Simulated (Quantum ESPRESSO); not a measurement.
## NbC (Niobocarbide) in Quantum ESPRESSO: the effect of target pressure

NbC (Niobocarbide):

```xyz
2
Lattice="0.0000 2.2346 2.2346 2.2346 0.0000 2.2346 2.2346 2.2346 0.0000" Properties=species:S:1:pos:R:3 pbc="T T T"
Nb    0.0000    0.0000    0.0000
C     2.2346    2.2346    2.2346
```

Alike in all runs:

```yaml
Program: Quantum ESPRESSO 7.5
Task: relaxation of cell and atoms
Functional: LDA
Potentials_or_basis: SSSP 1.3 efficiency PBE
Cutoff: 857 eV
Density_cutoff: 6884 eV
k_mesh: 10 × 10 × 10
Occupations: fermi-dirac, width 0.05 eV
Spin: no spin polarisation
```

Each run relaxes the cell or the atoms first.

```tsv
target pressure	relaxed volume (Å³/atom)
0 GPa	10.87
2 GPa	10.81
5 GPa	10.71
10 GPa	?
20 GPa	10.30
30 GPa	10.07
```

Problem. What does the run with target pressure 10 GPa give?

Solution. Relaxed volume 10.57 Å³/atom.

Worked out: In Murnaghan's law V^(-B') rises as a straight line in P. 

Caveats: the potentials were made for another functional, which shifts forces and pressure.

Timing: 6 timed runs behind this (LDA cell relaxation; inputs of 2 atoms) needed 61 to 75 s of wall time each (median 68 s), on one thread of Arm Neoverse V2. Launch command: `OMP_NUM_THREADS=1 pw.x -in pw.in > pw.out`. The hosts were shared with other jobs.
